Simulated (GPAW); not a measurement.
## LaAg in GPAW: convergence with k mesh

The system is LaAg.

```
La Ag
1.0
     3.76000    0.00000    0.00000
     0.00000    3.76000    0.00000
     0.00000    0.00000    3.76000
La Ag
1 1
Direct
  0.50000 0.50000 0.50000
  0.00000 0.00000 0.00000
```

* Program: GPAW 26.7.0
* Task: convergence study
* Functional: PBE
* Potentials or basis: GPAW PAW data sets (gpaw-data 1.2.1)
* Cutoff: 800 eV
* Basis: pw
* k mesh: 2 × 2 × 2
* Occupations: fermi-dirac, width 0.05 eV
* Spin: no spin polarisation

These are the settings of the first run; the series varies k mesh, with any setting tied to it.

Hardware: 1 thread of Arm Neoverse V1, on a shared host.

| k mesh | energy less the tightest run, at zero smearing (meV/atom) | pressure (GPa) | SCF cycles | CPU time (s) | peak memory (GiB) |
| --- | --- | --- | --- | --- | --- |
| 2 × 2 × 2 | -339.44 | -1.30 | 10 | 8.7 | 0.19 |
| 3 × 3 × 3 | 17.74 | 1.74 | 10 | 9.1 | 0.19 |
| 4 × 4 × 4 | -35.11 | 2.39 | 9 | 14 | 0.2 |
| 5 × 5 × 5 | 4.56 | 3.43 | 10 | 15 | 0.2 |
| 6 × 6 × 6 | 4.86 | 3.76 | 9 | 24 | 0.21 |
| 7 × 7 × 7 | 1.97 | 3.24 | 10 | 26 | 0.21 |
| 8 × 8 × 8 | -10.04 | 3.16 | 10 | 43 | 0.24 |
| 10 × 10 × 10 | 0.00 | 3.31 | 10 | 64 | 0.28 |

Not settled before the last step: the energy (to 1 meV/atom), the pressure (to 0.1 GPa). Meshes of other sizes hit other points, so gaps and Fermi surfaces needn't settle smoothly. The tightest run that finished is the yardstick and may itself not be fully converged.

Caveat, for the tightest run too: one-centre terms of the f shell are cut off. The run has no spin-orbit coupling, so splittings on La are missing.
